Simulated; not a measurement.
# InAs (Fm-3m): a series of runs

One crystal, InAs, is run at these levels: LDA; tasks: single point, equation of state.

All numbers are computed with an electronic-structure code; they aren't measurements. Logs are shortened: lines on timing, memory, paths and dates and some standing lists are left out, and cuts for length are marked.

### 1 The structure

Symmetry: Fm-3m, No. 225, cubic system. The conventional cell has a = 5.755 Å, b = 5.755 Å, c = 5.755 Å, α = 90.00°, β = 90.00°, γ = 90.00°. In (site symmetry m-3m) has 6 As at 2.88 Å as nearest neighbours. As (site symmetry m-3m) is surrounded by 6 In at 2.88 Å.

Measurements of this composition are mostly on another form, of space group No. 216.

### 2 Single point, LDA, 22.39 Å³/atom (volume scaled by 0.94)

input.yaml

```yaml
crystal:
  lattice:
    - [0.0, 2.818567029, 2.818567029]
    - [2.818567029, 0.0, 2.818567029]
    - [2.818567029, 2.818567029, 0.0]
  atoms:
    - { symbol: In, position: [0.5, 0.5, 0.5] }
    - { symbol: As, position: [0.0, 0.0, 0.0] }
hamiltonian:
  xc: lda
  pseudopotentials: { kind: paw }
kpoints:
  mp_grid: { grid: [8, 8, 8] }
scf:
  occupations: { method: fermi_dirac, width: 0.05 }
output:
  forces: true
  stress: true
  eigenvalues: true
  write_density: true
  write_potential: true
  elf: true
  volumetric_format: npy
```

Potentials or basis: built-in PAW.

Run with:

```
$ dft run input.yaml --threads 2 --pin off --max-ram 5632MiB --backend cpu --events-out ev --progress --plain --runs-dir out
```

Standard output:

```text
Warning: RAYON_NUM_THREADS=2 ignored (pool sized by the plan → 2); use --threads N
Engine: dft, aarch64-unknown-linux-gnu
Pseudopotentials: kind: paw
Pseudopotential: In, paw, valence charge 13, recommended cutoff 420 eV (normal), In.paw
Pseudopotential: As, paw, valence charge 15, recommended cutoff 420 eV (normal), As.paw
Functional definition: SPW92
  exchange = slater_x
  correlation = pw_c
Crystal: 2 atoms, lattice volume = 44.783 Å³
Basis set: ecut = 420 eV, 893 PW (Γ)
Bands: 18, of which v1, the nominal top of the filled ones, is band 14 counted from 1 (13 counted from 0)
Symmetry: 48 space group operations
Space group: Fm-3m (ITA 225), of the structure as read, at distance tolerance 3.6e-5 Å
k-points: 29 of 512
Non-local potential: In, projectors of the file, l = 0: 2, l = 1: 2, l = 2: 2, l = 3: 2
Non-local potential: As, projectors of the file, l = 0: 2, l = 1: 2, l = 2: 3, l = 3: 1
PAW form: soft (Blöchl's): semilocal exchange-correlation on the pseudo side does not see the compensation charge
PAW frozen core: In, regenerated for the run's functional, and the local potential with it (the file was generated under x = pbe(κ = 0.804, μ = 0.2195149727645171), c = pbe(β = 0.06672455060314922))
PAW frozen core: As, regenerated for the run's functional, and the local potential with it (the file was generated under x = pbe(κ = 0.804, μ = 0.2195149727645171), c = pbe(β = 0.06672455060314922))
PAW one-centre angular grid: In, 590 points (default); XC on 64 Gauss nodes
PAW one-centre angular grid: As, 590 points (default); XC on 64 Gauss nodes
Initial density: superposition of atomic densities (neutral atoms: chi_scale 0, normalization atom), corrected by the library's trained network
Initial wavefunctions: pseudopotential atomic-orbital guess
Functional: x = slater, c = lda
SCF iter   1: F=—  HF=-10230.984663 eV  |F-HF|=—  |Δ(HF+E_count)|=         —  Δρ=8.42e-3  dr2=2.44e-2  ethr=1.77e-3  ⟨swp⟩=5.9  Hψ=2575  notcnv=0
preconditioner: auto → none  [insulator: Δε(μ)=0.142 eV  Ē_g=14.826 eV  σ=0.050 eV  W_gap=0.61  n_scr=14 (ndim 8)  ℏωp=23.5 eV  f_vac=0.000  D(μ)=0.95/eV (n_scr^D=8)  ε∞_Penn≈3.5]
SCF iter   2: F=—  HF=-10230.975717 eV  |F-HF|=—  |Δ(HF+E_count)|=   8.95e-3  Δρ=3.13e-3  dr2=2.10e-3  ethr=8.70e-5  ⟨swp⟩=2.8  Hψ=1198  notcnv=0
SCF iter   3: F=—  HF=-10230.975257 eV  |F-HF|=—  |Δ(HF+E_count)|=   4.60e-4  Δρ=8.38e-4  dr2=3.42e-4  ethr=7.52e-6  ⟨swp⟩=2.6  Hψ=901  notcnv=0
SCF iter   4: F=—  HF=-10230.975149 eV  |F-HF|=—  |Δ(HF+E_count)|=   1.08e-4  Δρ=2.83e-4  dr2=1.63e-5  ethr=1.22e-6  ⟨swp⟩=2.9  Hψ=928  notcnv=0
SCF iter   5: F=—  HF=-10230.975149 eV  |F-HF|=—  |Δ(HF+E_count)|=   7.80e-7  Δρ=2.57e-5  dr2=2.01e-7  ethr=5.82e-8  ⟨swp⟩=2.0  Hψ=600  notcnv=0
SCF iter   6: F=-10230.975149 eV  HF=-10230.975149 eV  |F-HF|=1.01e-9  |Δ(HF+E_count)|=   6.82e-9  Δρ=5.73e-6  dr2=9.46e-9  ethr=3.57e-10  ⟨swp⟩=8.7  Hψ=3313  notcnv=0
SCF 1 converged in 6 iterations: F = -10230.975149 eV  dr2 = 9.46e-9
SCF converged after 6 iterations
Free energy (F): -10230.975149 eV
Harris-Foulkes:  -10230.975149 eV  (|F-HF|=1.01e-9)
Internal energy: -10230.965796 eV  (E = F + TS)
E sigma→0 (E₀):  -10230.970472 eV
Entropy (-TS):   -0.009352 eV (-4.676 meV/atom)
Fermi energy:    10.422784 eV
--- Per-component energies (eV) ---
  E_band       = -243.641028
  E_kinetic    = 347.761975
  E_local      = -2708.999158  (includes V_loc(G=0)·N_el)
  E_nonlocal   = -295.397372
  E_hartree    = 1334.911845
  E_xc         = -293.135471
  E_vxc        = -181.471749  (∫ρ·V_xc dr)
  E_paw        = -5768.453390  (= ΣΔE_a)
  E_vpaw       = -75.361182  (= ΣTr[D̂ρ^β])
  E_aug_tail   = 0.000032  (compensation charges beyond the density's cutoff)
  E_ewald      = -2850.014025
  E_core_change = 2.359766  (= ΣΔE_core)
  E_smearing   = -0.009352  (= −TS)
  E_closure    = 0.000000  (closes the sum)
  Σ components = -10230.975149   (vs F -10230.975149, Δ=0.00e0)
--- Forces (eV/Å), atoms counted from 1 ---
  atom   1  In     0.00000000     0.00000000    -0.00000000
  atom   2  As    -0.00000000    -0.00000000     0.00000000
  max |Σ_I F_I| component: 5.04e-29 eV/Å
--- Stress (GPa, compression-positive) ---
       -1.337417       0.000000      -0.000000
       -0.000000      -1.337417      -0.000000
       -0.000000      -0.000000      -1.337417
  P = ⅓ Tr σ = -1.3374 GPa (-13.374 kbar)
--- Band table (eV; the first three rows and the last of 29) ---
  k-point 0: bands = ["-24.9003", "-24.9003", "-24.8923", "-24.8923", "-24.8923", "-3.8643", "-3.8643", "-3.8384", "-3.8384", "-3.8384", "-2.1554", "9.9777", "10.1751", "10.1751", "10.1751", "17.7490", "17.7490", "17.7490"]
  k-point 1: bands = ["-24.9002", "-24.9002", "-24.8923", "-24.8922", "-24.8922", "-3.8726", "-3.8726", "-3.8392", "-3.8298", "-3.8298", "-1.9736", "8.0186", "10.2096", "10.2096", "11.8259", "16.4915", "16.8265", "16.8265"]
  k-point 2: bands = ["-24.9000", "-24.9000", "-24.8921", "-24.8918", "-24.8918", "-3.8960", "-3.8960", "-3.8428", "-3.8057", "-3.8057", "-1.4544", "5.9919", "10.3283", "10.3283", "12.6866", "15.2827", "15.2827", "15.6213"]
  k-point 28: bands = ["-24.9005", "-24.8995", "-24.8917", "-24.8917", "-24.8905", "-4.1231", "-3.8774", "-3.8181", "-3.8181", "-3.7398", "0.7471", "5.4149", "6.4310", "6.4310", "12.7736", "14.5834", "17.3615", "17.3615"]
```

Wall time 1.1 s (2 threads of Arm Neoverse V1, shared host); peak memory 0.31 GiB.

What came out:

| Property | Result |
| --- | --- |
| Free energy | -10230.9751 eV |
| Pressure | -1.3 GPa |
| Band gap on the k mesh | none (metal or under the smearing width) |

Caveat: the PAW data sets come from PBE, with cores solved anew for the run's functional, which leaves a small shift of forces and pressure.

### 3 Single point, LDA, 22.87 Å³/atom (volume scaled by 0.96)

Edit input.yaml of step 2 so:

```diff
@@ -2,5 +2,5 @@
   lattice:
-    - [0.0, 2.818567029, 2.818567029]
-    - [2.818567029, 0.0, 2.818567029]
-    - [2.818567029, 2.818567029, 0.0]
+    - [0.0, 2.8384167465, 2.8384167465]
+    - [2.8384167465, 0.0, 2.8384167465]
+    - [2.8384167465, 2.8384167465, 0.0]
   atoms:
```

Potentials or basis: built-in PAW.

Run with:

```
$ dft run input.yaml --threads 2 --pin off --max-ram 5632MiB --backend cpu --events-out ev --progress --plain --runs-dir out
```

Wall time 1.1 s (2 threads of Arm Neoverse V1, shared host); peak memory 0.31 GiB.

It converged, with:

```yaml
Free_energy: -10230.9629 eV
Pressure: -2.7 GPa
Band_gap_on_the_k_mesh: none (metal or under the smearing width)
```

Caveat: the PAW data sets come from PBE, with cores solved anew for the run's functional, which leaves a small shift of forces and pressure.

### 4 Single point, LDA, 23.34 Å³/atom (volume scaled by 0.98)

input.yaml

```yaml
crystal:
  lattice:
    - [0.0, 2.857992653, 2.857992653]
    - [2.857992653, 0.0, 2.857992653]
    - [2.857992653, 2.857992653, 0.0]
  atoms:
    - { symbol: In, position: [0.5, 0.5, 0.5] }
    - { symbol: As, position: [0.0, 0.0, 0.0] }
hamiltonian:
  xc: lda
  pseudopotentials: { kind: paw }
kpoints:
  mp_grid: { grid: [8, 8, 8] }
scf:
  occupations: { method: fermi_dirac, width: 0.05 }
output:
  forces: true
  stress: true
  eigenvalues: true
```

Run with:

```
$ dft run input.yaml --threads 2 --pin off --max-ram 5632MiB --backend cpu --events-out ev --progress --plain --runs-dir out
```

Wall time 0.91 s (2 threads of Arm Neoverse V1, shared host); peak memory 0.31 GiB.

It converged, with:

| Property | Result |
| --- | --- |
| Free energy | -10230.9429 eV |
| Pressure | -4.0 GPa |
| Band gap on the k mesh | none (metal or under the smearing width) |

Caveat: the PAW data sets come from PBE, with cores solved anew for the run's functional, which leaves a small shift of forces and pressure.

### 5 Single point, LDA, 23.82 Å³/atom

Edit input.yaml of step 4 so:

```diff
@@ -2,5 +2,5 @@
   lattice:
-    - [0.0, 2.857992653, 2.857992653]
-    - [2.857992653, 0.0, 2.857992653]
-    - [2.857992653, 2.857992653, 0.0]
+    - [0.0, 2.877304, 2.877304]
+    - [2.877304, 0.0, 2.877304]
+    - [2.877304, 2.877304, 0.0]
   atoms:
@@ -19 +19,5 @@
   eigenvalues: true
+  write_density: true
+  write_potential: true
+  elf: true
+  volumetric_format: npy
```

Run with:

```
$ dft run input.yaml --threads 2 --pin off --max-ram 5632MiB --backend cpu --events-out ev --progress --plain --runs-dir out
```

It took 1.2 s on 2 threads of Arm Neoverse V1, shared host; peak memory 0.32 GiB.

It converged, with:

```yaml
Free_energy: -10230.9160 eV
Pressure: -5.1 GPa
Band_gap_on_the_k_mesh: none (metal or under the smearing width)
```

Caveat: the PAW data sets come from PBE, with cores solved anew for the run's functional, which leaves a small shift of forces and pressure.

### 6 Single point, LDA, 24.30 Å³/atom (volume scaled by 1.02)

input.yaml

```yaml
crystal:
  lattice:
    - [0.0, 2.8963595487, 2.8963595487]
    - [2.8963595487, 0.0, 2.8963595487]
    - [2.8963595487, 2.8963595487, 0.0]
  atoms:
    - { symbol: In, position: [0.5, 0.5, 0.5] }
    - { symbol: As, position: [0.0, 0.0, 0.0] }
hamiltonian:
  xc: lda
  pseudopotentials: { kind: paw }
kpoints:
  mp_grid: { grid: [8, 8, 8] }
scf:
  occupations: { method: fermi_dirac, width: 0.05 }
output:
  forces: true
  stress: true
  eigenvalues: true
```

Potentials or basis: built-in PAW.

Run with:

```
$ dft run input.yaml --threads 2 --pin off --max-ram 5632MiB --backend cpu --events-out ev --progress --plain --runs-dir out
```

It took 0.92 s on 2 threads of Arm Neoverse V1, shared host; peak memory 0.32 GiB.

The run converged. Its results:

| Property | Result |
| --- | --- |
| Free energy | -10230.8830 eV |
| Pressure | -6.0 GPa |
| Band gap on the k mesh | none (metal or under the smearing width) |

Caveat: the PAW data sets come from PBE, with cores solved anew for the run's functional, which leaves a small shift of forces and pressure.

### 7 Single point, LDA, 24.77 Å³/atom (volume scaled by 1.04)

Edit input.yaml of step 6 so:

```diff
@@ -2,5 +2,5 @@
   lattice:
-    - [0.0, 2.8963595487, 2.8963595487]
-    - [2.8963595487, 0.0, 2.8963595487]
-    - [2.8963595487, 2.8963595487, 0.0]
+    - [0.0, 2.9151676052, 2.9151676052]
+    - [2.9151676052, 0.0, 2.9151676052]
+    - [2.9151676052, 2.9151676052, 0.0]
   atoms:
@@ -19 +19,5 @@
   eigenvalues: true
+  write_density: true
+  write_potential: true
+  elf: true
+  volumetric_format: npy
```

Run with:

```
$ dft run input.yaml --threads 2 --pin off --max-ram 5632MiB --backend cpu --events-out ev --progress --plain --runs-dir out
```

It took 1.2 s on 2 threads of Arm Neoverse V1, shared host; peak memory 0.32 GiB.

Results (log left out):

* Free energy: -10230.8448 eV
* Pressure: -6.8 GPa
* Band gap on the k mesh: none (metal or under the smearing width)

Caveat: the PAW data sets come from PBE, with cores solved anew for the run's functional, which leaves a small shift of forces and pressure.

### 8 Single point, LDA, 25.25 Å³/atom (volume scaled by 1.06)

input.yaml

```yaml
crystal:
  lattice:
    - [0.0, 2.9337360524, 2.9337360524]
    - [2.9337360524, 0.0, 2.9337360524]
    - [2.9337360524, 2.9337360524, 0.0]
  atoms:
    - { symbol: In, position: [0.5, 0.5, 0.5] }
    - { symbol: As, position: [0.0, 0.0, 0.0] }
hamiltonian:
  xc: lda
  pseudopotentials: { kind: paw }
kpoints:
  mp_grid: { grid: [8, 8, 8] }
scf:
  occupations: { method: fermi_dirac, width: 0.05 }
output:
  forces: true
  stress: true
  eigenvalues: true
```

Run with:

```
$ dft run input.yaml --threads 2 --pin off --max-ram 5632MiB --backend cpu --events-out ev --progress --plain --runs-dir out
```

It took 0.99 s on 2 threads of Arm Neoverse V1, shared host; peak memory 0.32 GiB.

It converged, with:

```yaml
Free_energy: -10230.8019 eV
Pressure: -7.6 GPa
Band_gap_on_the_k_mesh: none (metal or under the smearing width)
```

Caveat: the PAW data sets come from PBE, with cores solved anew for the run's functional, which leaves a small shift of forces and pressure.

### 9 Equation of state, LDA

Potentials or basis: built-in PAW.

No new run: the results of the series are fitted here.

Results:

```yaml
Equilibrium_volume: "21.99 Å³/atom (rough: see the caveat)"
Bulk_modulus: 77 GPa (rough)
```

Energy against volume, from the lowest point:
```csv
volume (Å³/atom),energy (meV/atom)
22.392,0.00
22.868,6.11
23.344,16.13
23.821,29.58
24.297,46.06
24.774,65.19
25.250,86.62
```

Caveat: the minimum lies near or beyond the end of the volumes run.
